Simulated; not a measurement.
## SiOs under changes of volume

One of the cells (12.677 Å³/atom); the others are scaled copies at fixed shape and fractional positions:

```
CELL_PARAMETERS angstrom
2.93779 0.00000 0.00000
0.00000 2.93779 0.00000
0.00000 0.00000 2.93779
ATOMIC_POSITIONS crystal
Os 0.00000 0.00000 0.00000
Si 0.50000 0.50000 0.50000
```

The cell comes from a database or a generator and needn't be the stable form of this composition.

| Quantity | Value |
| --- | --- |
| Program | unnamed code |
| Functional | PBEsol |
| Potentials or basis | JTH PAW |
| Cutoff | 600 eV (not typed: the program's choice for these potentials) |
| k mesh | 9 × 9 × 9 |
| Occupations | fermi-dirac, width 0.025 eV |
| Spin | no spin polarisation |
| Hubbard terms | Os d U = 5 eV |

```csv
volume (Å³/atom),energy over the lowest point (meV/atom),pressure (GPa)
11.917,?,?
12.170,20.09,13.7
12.424,4.42,6.2
12.677,0.00,-0.4
12.931,5.24,-6.0
13.185,18.54,-10.9
13.438,39.46,-15.6
```

Question: What does the run at 11.917 Å³/atom give?

Answer: Energy over the lowest point 48.34 meV/atom; pressure 22.1 GPa.

Worked out: A Birch-Murnaghan fit of order 3 (a polynomial in V^(-2/3)) to the other rows has its minimum at 12.66 Å³/atom with B0 = V·E''(V) = 306 GPa and B' = 5.9. It gives 48.24 meV/atom at 11.917 Å³/atom, against the run's 48.34, and -dE/dV = 22.2 GPa, against 22.1.

Energies are extrapolated to zero smearing.

Caveats: U without spin polarisation on a metal has little footing; the U is typed as a test and isn't derived for this compound.

Run times: 7 timed runs behind this (PBEsol+U single point; inputs of 2 atoms) needed 1.8 to 2.1 s of wall time each (median 1.9 s), on one thread of AMD EPYC 7B13 (Zen 3). Launch command: `dft run input.yaml --threads 1 --pin off --max-ram 2560MiB --backend cpu --events-out ev --progress --plain --runs-dir out`. The hosts were shared with other jobs. The program was a development build.
